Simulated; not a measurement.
Input and command of a plane-wave DFT calculation:

```yaml
crystal:
  lattice:
    - [3.8810974678, 0.0, 0.0]
    - [-1.9405487339, 3.3611290017, 0.0]
    - [0.0, 0.0, 6.3938253981]
  atoms:
    - { symbol: Ga, position: [0.6532616985, 0.3235202156, 0.4999503393] }
    - { symbol: Ga, position: [0.3199283652, 0.6568535489, 0.9999503393] }
    - { symbol: P, position: [0.6968417095, 0.3554229978, 0.8740496607] }
    - { symbol: P, position: [0.3635083762, 0.6887563312, 0.3740496607] }
basis:
  ecutwfc: 420
kpoints:
  mp_grid: { grid: [12, 12, 4] }
hamiltonian:
  xc: pbe
scf:
  occupations: { method: gaussian, width: 0.05 }
output:
  forces: true
  stress: true
  eigenvalues: true
  write_density: true
  write_potential: true
  elf: true
  volumetric_format: npy
```

```bash
dft run input.yaml --threads 2 --pin off --max-ram 5120MiB --backend cpu --events-out ev --progress --plain --runs-dir out
```

Processor: Intel(R) Xeon(R) Processor @ 2.50GHz (Skylake/Cascade Lake), 2 threads, on a host shared with other jobs.

How long does it run, and how much memory does it take?

About 60 s on 2 threads of Intel(R) Xeon(R) Processor @ 2.50GHz (Skylake/Cascade Lake), on a shared host, peak memory 0.68 GiB. It solves 22 bands at 292 k points (the mesh reduced by the symmetry that the task leaves, which can be less than the crystal's) with about 1665 plane waves, in 7 SCF iterations.
